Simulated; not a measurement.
# NiTe2 (P-3m1): one cell, many starting occupations (series 2)

Task: map the metastable states of NiTe2 (P-3m1) by varying the start. Cell and atoms stay fixed.

The COD entry's cell or inner coordinates are ideal or old and differ from later refinements, so a difference from it is no clean test against experiment.

Computed with an electronic-structure code (DFT PBE without U, plane waves, PAW, unless a step's input says otherwise).

## 1. Starting point

It takes space group P-3m1 (No. 164, trigonal). The conventional cell has a = 3.861 Å, b = 3.861 Å, c = 5.297 Å, α = 90.00°, β = 90.00°, γ = 120.00°. Around Ni (site symmetry -3m) lie 6 Te at 2.59 Å. Te (site symmetry 3m) has 3 Ni at 2.59 Å as nearest neighbours.

As a file:

```cif
data_structure
_symmetry_space_group_name_H-M 'P-3m1'
_symmetry_Int_Tables_number 164
_cell_length_a 3.8610
_cell_length_b 3.8610
_cell_length_c 5.2970
_cell_angle_alpha 90.000
_cell_angle_beta 90.000
_cell_angle_gamma 120.000
_cell_volume 68.38
loop_
_atom_site_label
_atom_site_type_symbol
_atom_site_symmetry_multiplicity
_atom_site_Wyckoff_symbol
_atom_site_fract_x
_atom_site_fract_y
_atom_site_fract_z
_atom_site_occupancy
Ni1 Ni 1 a 0.00000 0.00000 0.00000 1
Te1 Te 2 d 0.33333 0.66667 0.25000 1
```

Magnetic order typed: antiferromagnetic, doubled cell 0 0 1/2.

The runs: random orbitals: single harmonics, second filling; random orbitals: fully mixed, first filling; random orbitals: single harmonics, first filling; random orbitals: fully mixed, one electron more; random orbitals: drawn by pairs, first filling.

An earlier series on this cell reached its lowest free state from «random orbitals: drawn by pairs, first filling», perhaps among other starts (it ended without moments).

## 2. Random orbitals: single harmonics, second filling

Input file input.yaml:

```yaml
crystal:
  lattice:
    - [3.86099755, 0.0, 0.0]
    - [-1.93049878, 3.34372196, 0.0]
    - [0.0, 0.0, 10.59399814]
  atoms:
    - { symbol: Ni, position: [0.0, 0.0, 0.0], spin: 0.3 }
    - { symbol: Te, position: [0.3333333333, 0.6666666667, 0.125] }
    - { symbol: Te, position: [0.6666666667, 0.3333333333, 0.375] }
    - { symbol: Ni, position: [0.0, 0.0, 0.5], spin: -0.3 }
    - { symbol: Te, position: [0.3333333333, 0.6666666667, 0.625] }
    - { symbol: Te, position: [0.6666666667, 0.3333333333, 0.875] }
basis:
  ecutwfc: 420
  ecutrho_ratio: 4
kpoints:
  mp_grid: { grid: [6, 6, 2] }
hamiltonian:
  xc: pbe
  hubbard:
    sites:
      - { site: 0, l: d, u_eff: 0.0, starting_ns: [{ spin: up, occupation_matrix: s0up }, { spin: down, occupation_matrix: s0down }] }
      - { site: 3, l: d, u_eff: 0.0, starting_ns: [{ spin: up, occupation_matrix: s3up }, { spin: down, occupation_matrix: s3down }] }
    occupation_matrices:
      s0up:
        matrix:
          - [0.02, 0.0, 0.0, 0.0, 0.0]
          - [0.0, 0.97, 0.0, 0.0, 0.0]
          - [0.0, 0.0, 0.97, 0.0, 0.0]
          - [0.0, 0.0, 0.0, 0.97, 0.0]
          - [0.0, 0.0, 0.0, 0.0, 0.02]
      s0down:
        matrix:
          - [0.97, 0.0, 0.0, 0.0, 0.0]
          - [0.0, 0.02, 0.0, 0.0, 0.0]
          - [0.0, 0.0, 0.02, 0.0, 0.0]
          - [0.0, 0.0, 0.0, 0.97, 0.0]
          - [0.0, 0.0, 0.0, 0.0, 0.97]
      s3up:
        matrix:
          - [0.97, 0.0, 0.0, 0.0, 0.0]
          - [0.0, 0.02, 0.0, 0.0, 0.0]
          - [0.0, 0.0, 0.02, 0.0, 0.0]
          - [0.0, 0.0, 0.0, 0.97, 0.0]
          - [0.0, 0.0, 0.0, 0.0, 0.97]
      s3down:
        matrix:
          - [0.02, 0.0, 0.0, 0.0, 0.0]
          - [0.0, 0.97, 0.0, 0.0, 0.0]
          - [0.0, 0.0, 0.97, 0.0, 0.0]
          - [0.0, 0.0, 0.0, 0.97, 0.0]
          - [0.0, 0.0, 0.0, 0.0, 0.02]
    ns_hold: { iters: 12 }
scf:
  occupations: { method: gaussian, width: 0.05 }
  lower_state_search: "off"
  max_iter: 150
output:
  forces: true
  stress: true
  eigenvalues: true
  populations: true
  hubbard: { sites: [{ site: 0, l: d }, { site: 3, l: d }] }
magnetization:
  spin_polarized: true
```

The typed matrices put 0.97 on the chosen orbitals and 0.02 on the others, and are held for 12 cycles.

Run with:

```bash
$ dft run input.yaml --threads 4 --pin off --max-ram 6144MiB --backend cpu --events-out ev --progress --plain --runs-dir out
```

The log of the run, shortened:

```text
Warning: crystal.symmetry: narrowed to the stabiliser of the occupation matrices — unitary ops 12 → 4, anti-unitary 12 → 4; lowered by the specified shells (site 0, l: d), (site 3, l: d); largest admitted image defect 2.8e-9, smallest excluded 7.1e-1 — at a splitting's scale: the group [...]
Warning: RAYON_NUM_THREADS=4 ignored (pool sized by the plan → 4); use --threads N
Ni: projections on atomic orbitals take those of the free atom [Ne] 3s2 3p6 3d8 4s2, of charge +0.00 (hamiltonian.pseudopotentials.projection_atoms); the dataset's partial waves leave at most 1.6e-6 of an orbital's norm unspanned inside its sphere
Te: projections on atomic orbitals take those of the free atom [Kr] 4d10 5s2 5p4, of charge +0.00 (hamiltonian.pseudopotentials.projection_atoms); the dataset's partial waves leave at most 7.8e-6 of an orbital's norm unspanned inside its sphere
[...]
Pseudopotentials: kind: paw
Pseudopotential: Ni, paw, valence charge 18, recommended cutoff 420 eV (normal), Ni.paw
Pseudopotential: Te, paw, valence charge 16, recommended cutoff 420 eV (normal), Te.paw
Functional definition: PBE
[...]
Crystal: 6 atoms, lattice volume = 136.770 Å³
Basis set: ecut = 420 eV, 2687 PW (Γ), exchange–correlation on 54×54×144 points (8 copies of the dense FFT grid, shifted against one another)
Bands: 61, of which v1, the nominal top of the filled ones, is band 50 counted from 1 (49 counted from 0)
Symmetry: 4 space group operations
k-points: 26 of 72
[...]
Starting moments: Σ|m| = 0.6 μB on 2 of 6 sites
[...]
SCF iter   1: F=—  HF=-39565.285435 eV  |F-HF|=—  |Δ(HF+E_count)|=         —  Δρ=1.24e-1 (↑1.24e-1 ↓1.24e-1)  dr2=6.14e1  dr2_m=3.71e0  M=0.000 μB ∫|m|=2.551 μB  β_m=0.30  ethr=3.10e-3  ⟨swp⟩=7.1  Hψ=6141  notcnv=0  defer=1
[...]
WARN: the starting moments were not kept: the SCF closed with an absolute magnetisation of 8.9e-6 μB, where they sum to 0.6 μB in size (2 sites). That is at most 0.1 of that sum. Measured as dr2_m measures the in/out step, that magnetisation stands 3.7e-11 eV from none, at or under the [...]
WARN: hamiltonian.hubbard: on 4 of 4 specified blocks the occupation matrix of this SCF's result fails the test of the specified filling. At site 0 ↑ (sites count from 0 in the list of atoms of the cell that this SCF solves) the least filled combination of the orbitals specified full has [...]
  atom   3  Te    -0.00000000     0.00000292     0.09662373
  atom   4  Ni    -0.00000000     0.00000000     0.00000000
  atom   5  Te     0.00000000    -0.00000292    -0.09662373
  atom   6  Te    -0.00000000     0.00000292     0.09662373
[...]
--- Stress (GPa, compression-positive) ---
        1.123186       0.000000       0.000000
        0.000000       1.123158      -0.000021
        0.000000      -0.000022       0.018695
  P = ⅓ Tr σ = 0.7550 GPa (7.550 kbar)
--- Band table (eV; the first three rows and the last of 52) ---
[...]
Occupation matrices written to <dir>
--- Löwdin populations: 6 sites ---
  site symbol       q [e]    m [muB]
     0     Ni     17.5807     0.0000
     1     Te     16.0543    -0.0000
     2     Te     16.0543     0.0000
     3     Ni     17.5807    -0.0000
     4     Te     16.0543     0.0000
     5     Te     16.0543    -0.0000
  spilling = 0.006212 (of n_electrons = 100.000000)
--- Occupation matrices: 2 shells (run DFT+U table (all-electron-ortho-atomic); ε = 2.00e-2, provisional) ---
  Ni0 d_3D: site group D3d (-3m)
  Ni0 d_3D up     Tr n = 4.4309  λ = 0.771 0.771 0.961 0.964 0.964  [2× xz 0.33 Eg(1.00) | 3× z2 0.33 Eg(0.67)]
  Ni0 d_3D dn     Tr n = 4.4309  λ = 0.771 0.771 0.961 0.964 0.964  [2× yz 0.33 Eg(1.00) | 3× z2 0.33 Eg(0.67)]
  specified occupation → Ni0 d_3D up: matrix, ‖Δ‖_F = 1.3155, Tr Δ = -1.4809, displaced = 1.0867, d_λ = 1.0617; orbital distance = 1.8208
  specified occupation → Ni0 d_3D dn: matrix, ‖Δ‖_F = 1.1744, Tr Δ = -1.4809, displaced = 0.9123, d_λ = 1.0617; orbital distance = 1.1702
  Ni3 d_3D: site group D3d (-3m)
  Ni3 d_3D up     Tr n = 4.4309  λ = 0.771 0.771 0.961 0.964 0.964  [2× yz 0.33 Eg(1.00) | 3× z2 0.33 Eg(0.67)]
  Ni3 d_3D dn     Tr n = 4.4309  λ = 0.771 0.771 0.961 0.964 0.964  [2× xz 0.33 Eg(1.00) | 3× z2 0.33 Eg(0.67)]
  specified occupation → Ni3 d_3D up: matrix, ‖Δ‖_F = 1.1744, Tr Δ = -1.4809, displaced = 0.9123, d_λ = 1.0617; orbital distance = 1.1702
  specified occupation → Ni3 d_3D dn: matrix, ‖Δ‖_F = 1.3155, Tr Δ = -1.4809, displaced = 1.0867, d_λ = 1.0617; orbital distance = 1.8208
  Tr n, λ and their labels are of the run-group-symmetrised matrices; stabiliser: 48 of 48 elements of G0×{1,Θ} (closed), max defect 5.0e-6 at τ = 4.2e-3
```

It took 13 s on 4 threads of Arm Neoverse V1, shared host; peak memory 0.78 GiB.

Result: no gap, pressure 0.8 GPa, no moment over 0.05 μB in any sphere, largest force component 0.10 eV/Å, 4 symmetry operations imposed. The program reports that the typed filling wasn't kept.

How the shells are filled (orbitals counted by the eigenvalues of the occupation matrices):

| shell | channel | electrons | over 0.8 | 0.2 to 0.8 | under 0.2 |
| --- | --- | --- | --- | --- | --- |
| Ni 3d (atom 1) | up | 4.43 | 3 | 2 | 0 |
| Ni 3d (atom 1) | down | 4.43 | 3 | 2 | 0 |

## 3. Random orbitals: fully mixed, first filling

Input file input.yaml:

```yaml
crystal:
  lattice:
    - [3.86099755, 0.0, 0.0]
    - [-1.93049878, 3.34372196, 0.0]
    - [0.0, 0.0, 10.59399814]
  atoms:
    - { symbol: Ni, position: [0.0, 0.0, 0.0], spin: 4.0 }
    - { symbol: Te, position: [0.3333333333, 0.6666666667, 0.125] }
    - { symbol: Te, position: [0.6666666667, 0.3333333333, 0.375] }
    - { symbol: Ni, position: [0.0, 0.0, 0.5], spin: -4.0 }
    - { symbol: Te, position: [0.3333333333, 0.6666666667, 0.625] }
    - { symbol: Te, position: [0.6666666667, 0.3333333333, 0.875] }
basis:
  ecutwfc: 420
  ecutrho_ratio: 4
kpoints:
  mp_grid: { grid: [6, 6, 2] }
hamiltonian:
  xc: pbe
  hubbard:
    sites:
      - { site: 0, l: d, u_eff: 0.0, starting_ns: [{ spin: up, occupation_matrix: s0up }, { spin: down, occupation_matrix: s0down }] }
      - { site: 3, l: d, u_eff: 0.0, starting_ns: [{ spin: up, occupation_matrix: s3up }, { spin: down, occupation_matrix: s3down }] }
    occupation_matrices:
      s0up:
        matrix:
          - [0.97, 0.0, 0.0, 0.0, 0.0]
          - [0.0, 0.97, 0.0, 0.0, 0.0]
          - [0.0, 0.0, 0.97, 0.0, 0.0]
          - [0.0, 0.0, 0.0, 0.97, 0.0]
          - [0.0, 0.0, 0.0, 0.0, 0.97]
      s0down:
        matrix:
          - [0.41477, 0.39477, 0.24673, -0.04318, 0.02467]
          - [0.39477, 0.41477, 0.24673, -0.04318, 0.02467]
          - [0.24673, 0.24673, 0.17421, -0.02699, 0.01542]
          - [-0.04318, -0.04318, -0.02699, 0.02472, -0.0027]
          - [0.02467, 0.02467, 0.01542, -0.0027, 0.02154]
      s3up:
        matrix:
          - [0.22124, 0.00875, -0.13999, -0.25811, -0.25374]
          - [0.00875, 0.02038, -0.00609, -0.01122, -0.01103]
          - [-0.13999, -0.00609, 0.11739, 0.17956, 0.17651]
          - [-0.25811, -0.01122, 0.17956, 0.35106, 0.32545]
          - [-0.25374, -0.01103, 0.17651, 0.32545, 0.33993]
      s3down:
        matrix:
          - [0.97, 0.0, 0.0, 0.0, 0.0]
          - [0.0, 0.97, 0.0, 0.0, 0.0]
          - [0.0, 0.0, 0.97, 0.0, 0.0]
          - [0.0, 0.0, 0.0, 0.97, 0.0]
          - [0.0, 0.0, 0.0, 0.0, 0.97]
    ns_hold: { iters: 12 }
scf:
  occupations: { method: gaussian, width: 0.05 }
  lower_state_search: "off"
  max_iter: 150
output:
  forces: true
  stress: true
  eigenvalues: true
  populations: true
  hubbard: { sites: [{ site: 0, l: d }, { site: 3, l: d }] }
magnetization:
  spin_polarized: true
```

The typed matrices put 0.97 on the chosen orbitals and 0.02 on the others, and are held for 12 cycles.

Run with:

```bash
$ dft run input.yaml --threads 4 --pin off --max-ram 6144MiB --backend cpu --events-out ev --progress --plain --runs-dir out
```

The log of the run, shortened:

```text
Warning: crystal.symmetry: narrowed to the stabiliser of the occupation matrices — unitary ops 12 → 2, anti-unitary 12 → 0; lowered by the specified shells (site 0, l: d), (site 3, l: d); largest admitted image defect 4.4e-16, smallest excluded 3.1e-1 — at a splitting's scale: the group [...]
Warning: RAYON_NUM_THREADS=4 ignored (pool sized by the plan → 4); use --threads N
Ni: projections on atomic orbitals take those of the free atom [Ne] 3s2 3p6 3d8 4s2, of charge +0.00 (hamiltonian.pseudopotentials.projection_atoms); the dataset's partial waves leave at most 1.6e-6 of an orbital's norm unspanned inside its sphere
Te: projections on atomic orbitals take those of the free atom [Kr] 4d10 5s2 5p4, of charge +0.00 (hamiltonian.pseudopotentials.projection_atoms); the dataset's partial waves leave at most 7.8e-6 of an orbital's norm unspanned inside its sphere
[...]
Pseudopotentials: kind: paw
Pseudopotential: Ni, paw, valence charge 18, recommended cutoff 420 eV (normal), Ni.paw
Pseudopotential: Te, paw, valence charge 16, recommended cutoff 420 eV (normal), Te.paw
Functional definition: PBE
[...]
Crystal: 6 atoms, lattice volume = 136.770 Å³
[...]
WARN: hamiltonian.hubbard: on 2 of 4 specified blocks the occupation matrix of this SCF's result fails the test of the specified filling. At site 0 ↓ (sites count from 0 in the list of atoms of the cell that this SCF solves) the least filled combination of the orbitals specified full has [...]
     4     Te     16.0543     0.0002
     5     Te     16.0543     0.0002
  spilling = 0.006212 (of n_electrons = 100.000000)
--- Occupation matrices: 2 shells (run DFT+U table (all-electron-ortho-atomic); ε = 2.00e-2, provisional) ---
  Ni0 d_3D: site group D3d (-3m)
  Ni0 d_3D up     Tr n = 4.4312  λ = 0.771 0.771 0.961 0.964 0.964  [2× xz 0.33 Eg(1.00) | 3× z2 0.33 Eg(0.67)]
  Ni0 d_3D dn     Tr n = 4.4306  λ = 0.771 0.771 0.961 0.964 0.964  [2× xz 0.33 Eg(1.00) | 3× z2 0.33 Eg(0.67)]
  specified occupation → Ni0 d_3D up: matrix, ‖Δ‖_F = 0.2820, Tr Δ = +0.4188, displaced = 0.2094, d_λ = 0.2820; orbital distance = 0.0000
  specified occupation → Ni0 d_3D dn: matrix, ‖Δ‖_F = 1.7454, Tr Δ = -3.3806, displaced = 1.7805, d_λ = 1.7040; orbital distance = 0.9592
  Ni3 d_3D: site group D3d (-3m)
  Ni3 d_3D up     Tr n = 4.4312  λ = 0.771 0.771 0.961 0.964 0.964  [2× xz 0.33 Eg(1.00) | 3× z2 0.33 Eg(0.67)]
  Ni3 d_3D dn     Tr n = 4.4306  λ = 0.771 0.771 0.961 0.964 0.964  [2× xz 0.33 Eg(1.00) | 3× z2 0.33 Eg(0.67)]
  specified occupation → Ni3 d_3D up: matrix, ‖Δ‖_F = 1.7547, Tr Δ = -3.3812, displaced = 1.7978, d_λ = 1.7043; orbital distance = 0.9902
  specified occupation → Ni3 d_3D dn: matrix, ‖Δ‖_F = 0.2823, Tr Δ = +0.4194, displaced = 0.2097, d_λ = 0.2823; orbital distance = 0.0000
  Tr n, λ and their labels are of the run-group-symmetrised matrices; stabiliser: 48 of 48 elements of G0×{1,Θ} (closed), max defect 5.3e-4 at τ = 4.2e-3
```

It took 43 s on 4 threads of Arm Neoverse V1, shared host; peak memory 0.97 GiB.

End state: no gap, pressure 0.8 GPa, no moment over 0.05 μB in any sphere, largest force component 0.10 eV/Å, 2 symmetry operations imposed. The program reports that the typed filling wasn't kept.

How the shells are filled (orbitals counted by the eigenvalues of the occupation matrices):

| shell | channel | electrons | over 0.8 | 0.2 to 0.8 | under 0.2 |
| --- | --- | --- | --- | --- | --- |
| Ni 3d (atom 1) | up | 4.43 | 3 | 2 | 0 |
| Ni 3d (atom 1) | down | 4.43 | 3 | 2 | 0 |

## 4. Random orbitals: single harmonics, first filling

Changes to input.yaml since step 3:

```diff
@@ -33,14 +33,14 @@
         matrix:
-          - [0.41477, 0.39477, 0.24673, -0.04318, 0.02467]
-          - [0.39477, 0.41477, 0.24673, -0.04318, 0.02467]
-          - [0.24673, 0.24673, 0.17421, -0.02699, 0.01542]
-          - [-0.04318, -0.04318, -0.02699, 0.02472, -0.0027]
-          - [0.02467, 0.02467, 0.01542, -0.0027, 0.02154]
+          - [0.02, 0.0, 0.0, 0.0, 0.0]
+          - [0.0, 0.02, 0.0, 0.0, 0.0]
+          - [0.0, 0.0, 0.97, 0.0, 0.0]
+          - [0.0, 0.0, 0.0, 0.02, 0.0]
+          - [0.0, 0.0, 0.0, 0.0, 0.02]
       s3up:
         matrix:
-          - [0.22124, 0.00875, -0.13999, -0.25811, -0.25374]
-          - [0.00875, 0.02038, -0.00609, -0.01122, -0.01103]
-          - [-0.13999, -0.00609, 0.11739, 0.17956, 0.17651]
-          - [-0.25811, -0.01122, 0.17956, 0.35106, 0.32545]
-          - [-0.25374, -0.01103, 0.17651, 0.32545, 0.33993]
+          - [0.97, 0.0, 0.0, 0.0, 0.0]
+          - [0.0, 0.02, 0.0, 0.0, 0.0]
+          - [0.0, 0.0, 0.02, 0.0, 0.0]
+          - [0.0, 0.0, 0.0, 0.02, 0.0]
+          - [0.0, 0.0, 0.0, 0.0, 0.02]
       s3down:
```

The typed matrices put 0.97 on the chosen orbitals and 0.02 on the others, and are held for 12 cycles.

Run with:

```bash
$ dft run input.yaml --threads 4 --pin off --max-ram 6144MiB --backend cpu --events-out ev --progress --plain --runs-dir out
```

The log of the run, shortened:

```text
Warning: crystal.symmetry: narrowed to the stabiliser of the occupation matrices — unitary ops 12 → 4, anti-unitary 12 → 0; lowered by the specified shells (site 0, l: d), (site 3, l: d); largest admitted image defect 1.4e-9, smallest excluded 7.1e-1 — at a splitting's scale: the group [...]
Warning: RAYON_NUM_THREADS=4 ignored (pool sized by the plan → 4); use --threads N
Ni: projections on atomic orbitals take those of the free atom [Ne] 3s2 3p6 3d8 4s2, of charge +0.00 (hamiltonian.pseudopotentials.projection_atoms); the dataset's partial waves leave at most 1.6e-6 of an orbital's norm unspanned inside its sphere
Te: projections on atomic orbitals take those of the free atom [Kr] 4d10 5s2 5p4, of charge +0.00 (hamiltonian.pseudopotentials.projection_atoms); the dataset's partial waves leave at most 7.8e-6 of an orbital's norm unspanned inside its sphere
[...]
Pseudopotentials: kind: paw
Pseudopotential: Ni, paw, valence charge 18, recommended cutoff 420 eV (normal), Ni.paw
Pseudopotential: Te, paw, valence charge 16, recommended cutoff 420 eV (normal), Te.paw
Functional definition: PBE
[...]
Crystal: 6 atoms, lattice volume = 136.770 Å³
[...]
WARN: hamiltonian.hubbard: on 2 of 4 specified blocks the occupation matrix of this SCF's result fails the test of the specified filling. At site 0 ↓ (sites count from 0 in the list of atoms of the cell that this SCF solves) the least filled combination of the orbitals specified full has [...]
     4     Te     16.0543    -0.0001
     5     Te     16.0543    -0.0001
  spilling = 0.006212 (of n_electrons = 100.000000)
--- Occupation matrices: 2 shells (run DFT+U table (all-electron-ortho-atomic); ε = 2.00e-2, provisional) ---
  Ni0 d_3D: site group D3d (-3m)
  Ni0 d_3D up     Tr n = 4.4307  λ = 0.771 0.771 0.961 0.964 0.964  [2× xz 0.33 Eg(1.00) | 3× z2 0.33 Eg(0.67)]
  Ni0 d_3D dn     Tr n = 4.4311  λ = 0.771 0.771 0.961 0.964 0.964  [2× yz 0.33 Eg(1.00) | 3× z2 0.33 Eg(0.67)]
  specified occupation → Ni0 d_3D up: matrix, ‖Δ‖_F = 0.2823, Tr Δ = +0.4193, displaced = 0.2097, d_λ = 0.2823; orbital distance = 0.0000
  specified occupation → Ni0 d_3D dn: matrix, ‖Δ‖_F = 1.7738, Tr Δ = -3.3811, displaced = 1.8318, d_λ = 1.7042; orbital distance = 1.0512
  Ni3 d_3D: site group D3d (-3m)
  Ni3 d_3D up     Tr n = 4.4307  λ = 0.771 0.771 0.961 0.964 0.964  [2× xz 0.33 Eg(1.00) | 3× z2 0.33 Eg(0.67)]
  Ni3 d_3D dn     Tr n = 4.4311  λ = 0.771 0.771 0.961 0.964 0.964  [2× xz 0.33 Eg(1.00) | 3× z2 0.33 Eg(0.67)]
  specified occupation → Ni3 d_3D up: matrix, ‖Δ‖_F = 1.7060, Tr Δ = -3.3807, displaced = 1.6995, d_λ = 1.7040; orbital distance = 0.8165
  specified occupation → Ni3 d_3D dn: matrix, ‖Δ‖_F = 0.2820, Tr Δ = +0.4189, displaced = 0.2094, d_λ = 0.2820; orbital distance = 0.0000
  Tr n, λ and their labels are of the run-group-symmetrised matrices; stabiliser: 48 of 48 elements of G0×{1,Θ} (closed), max defect 4.0e-4 at τ = 4.2e-3
```

Run time: 28 s. Hardware: 4 threads of Arm Neoverse V1, shared host; peak memory 0.81 GiB.

End state: no gap, pressure 0.8 GPa, no moment over 0.05 μB in any sphere, largest force component 0.10 eV/Å, 4 symmetry operations imposed. The program reports that the typed filling wasn't kept.

How the shells are filled (orbitals counted by the eigenvalues of the occupation matrices):

| shell | channel | electrons | over 0.8 | 0.2 to 0.8 | under 0.2 |
| --- | --- | --- | --- | --- | --- |
| Ni 3d (atom 1) | up | 4.43 | 3 | 2 | 0 |
| Ni 3d (atom 1) | down | 4.43 | 3 | 2 | 0 |

[end of part 1 of 2]
